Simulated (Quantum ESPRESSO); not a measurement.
AlAs under changes of volume

One of the cells (22.813 Å³/atom); the others are scaled copies at fixed shape and fractional positions:

```
CELL_PARAMETERS angstrom
4.00239 0.00000 0.00000
-2.00120 3.46617 0.00000
0.00000 0.00000 6.57780
ATOMIC_POSITIONS crystal
As 0.66667 0.33333 0.87532
As 0.33333 0.66667 0.37532
Al 0.66667 0.33333 0.50068
Al 0.33333 0.66667 0.00068
```

Measurements of this composition are mostly on another form, of space group No. 216.

| Quantity | Value |
| --- | --- |
| Program | Quantum ESPRESSO 7.5 |
| Functional | PBEsol |
| Potentials or basis | GBRV 1.5 PBEsol |
| Cutoff | 612 eV |
| Density cutoff | 4898 eV |
| k mesh | 8 × 8 × 4 |
| Occupations | fermi-dirac, width 0.05 eV |
| Spin | no spin polarisation |

```tsv
volume (Å³/atom)	energy over the lowest point (meV/atom)	pressure (GPa)	gap on the mesh (eV)
21.445	23.32	5.4	1.59
21.901	10.55	3.5	1.61
22.357	2.95	1.8	1.63
22.813	0.00	0.3	1.64
23.270	?	?	?
23.726	6.25	-2.4	1.57
24.182	14.65	-3.5	1.47
```

**Question.** What does the run at 23.270 Å³/atom give?

**Answer.** Energy over the lowest point 1.24 meV/atom; pressure -1.1 GPa; gap on the mesh 1.63 eV.

Worked out: A Birch-Murnaghan fit of order 3 (a polynomial in V^(-2/3)) to the other rows has its minimum at 22.90 Å³/atom with B0 = V·E''(V) = 72 GPa and B' = 4.3 at fixed shape and positions, which overstates the stiffness. It gives 1.24 meV/atom at 23.270 Å³/atom, against the run's 1.24, and -dE/dV = -1.1 GPa, against -1.1. A parabola through the other rows of the gap, of slope -2.05 eV per unit of ln V there, gives 1.60 eV, against the run's 1.63.

Energies are extrapolated to zero smearing.

A mesh can miss the band edges. Spin-orbit coupling on As is left out.

Run times: 7 timed runs behind this (PBEsol single point; inputs of 4 atoms) took 16 to 18 s of wall time each (median 16 s), on 2 MPI ranks of AMD EPYC 7R43 (Zen 3). Launch command: `OMP_NUM_THREADS=1 mpirun -n 2 pw.x -nk 2 -in pw.in > pw.out`. The hosts were shared, so the times are rough.
